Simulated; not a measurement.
**A run on TaO₂ that went wrong**

The input below was meant for crystalline TaO₂, with r2SCAN, plane waves and PAW.

```yaml
crystal:
  lattice:
    - [5.007146, 0.0, 0.0]
    - [0.0, 5.007146, 0.0]
    - [0.0, 0.0, 2.876101]
  atoms:
    - { symbol: Ta, position: [0.0, 0.0, 0.5] }
    - { symbol: Ta, position: [0.5, 0.5, 0.0] }
    - { symbol: O, position: [0.714724, 0.285276, 0.5] }
    - { symbol: O, position: [0.285276, 0.714724, 0.5] }
    - { symbol: O, position: [0.214724, 0.214724, 0.0] }
    - { symbol: O, position: [0.785276, 0.785276, 0.0] }
basis:
  ecutwfc: 500
kpoints:
  mp_grid: { grid: [8, 8, 12] }
hamiltonian:
  xc: r2scan
scf:
  occupations: { method: gaussian, width: 0.1 }
  max_iter: 12
  convergence: { dr2_threshold: "1e-19 eV" }
output:
  forces: true
  stress: true
  eigenvalues: true
```

Command:

```bash
dft run input.yaml --threads 1 --pin off --max-ram 2560MiB --backend cpu --events-out ev --progress --plain --runs-dir out
```

Output, shortened (HF is the Harris–Foulkes energy, dr2 the density residual in eV):

```text
Pseudopotential: Ta, paw, valence charge 13, recommended cutoff 500 eV (meta_gga)
Pseudopotential: O, paw, valence charge 6, recommended cutoff 500 eV (meta_gga)
Crystal: 6 atoms, lattice volume = 72.108 Å³
Basis set: ecut = 500 eV, 1815 PW (Γ), exchange–correlation on 160×160×96 points (64 copies of the dense FFT grid, shifted against one another)
Bands: 31, of which v1, the nominal top of the filled ones, is band 25 counted from 1 (24 counted from 0)
Symmetry: 16 space group operations
Space group: P42/mnm (ITA 136), of the structure as read, at distance tolerance 4.2e-5 Å
k-points: 105 of 768
PAW frozen core: Ta, regenerated for the run's functional (the file was generated under x = pbe(κ = 0.804, μ = 0.2195), c = pbe(β = 0.0667))
PAW frozen core: O, regenerated for the run's functional (the file was generated under x = pbe(κ = 0.804, μ = 0.2195), c = pbe(β = 0.0667))
Initial density: superposition of atomic densities, corrected by the library's trained network
SCF iter   1: HF=-22169.292210 eV  Δρ=1.31e-2  dr2=1.21e-1  dr2_τ=3.47e-1
SCF iter   2: HF=-22169.399968 eV  Δρ=9.98e-3  dr2=4.51e-2  dr2_τ=1.13e-2
SCF iter   3: HF=-22169.390736 eV  Δρ=2.98e-3  dr2=6.15e-3  dr2_τ=5.03e-4
SCF iter   4: HF=-22169.389474 eV  Δρ=5.25e-4  dr2=1.87e-4  dr2_τ=8.39e-6
   ...
SCF iter  10: HF=-22169.389467 eV  Δρ=7.70e-9  dr2=2.17e-14  dr2_τ=3.29e-15
SCF iter  11: HF=-22169.389467 eV  Δρ=1.98e-9  dr2=1.88e-15  dr2_τ=1.82e-16
SCF iter  12: HF=-22169.389467 eV  Δρ=2.77e-10  dr2=2.61e-17  dr2_τ=7.69e-18
Error: did not converge after 12 iterations: dr2 = 2.61e-17 (threshold 1.00e-19), under the density mixer `msr1`, which `scf.mixing.algorithm: auto` chose by the deck's other keys (type `scf.mixing.algorithm: msr1` to keep it); raise `scf.max_iter`, which need not help a stalled SCF …
```

Question: Which fault does the input hold?
A. Cartesian positions typed as fractional ones
B. An SCF threshold too tight for the iterations allowed
C. A functional's name that the program doesn't know
D. Two atoms' positions swapped
E. An atom listed twice

Answer: B. The residual can't fall so far within the iterations allowed. The cure is the default threshold.

The change to the input:

```diff
 scf:
-  max_iter: 12
-  convergence: { dr2_threshold: "1e-19 eV" }
```

With the mended input the run converges and gives a pressure of -6.82 GPa, a largest force of 0.040 eV/Å, no gap.

The mended run took 43 s on 1 thread of Oxide Virtual Turin-like Processor (Zen 5), on a shared host, peak memory 0.68 GiB.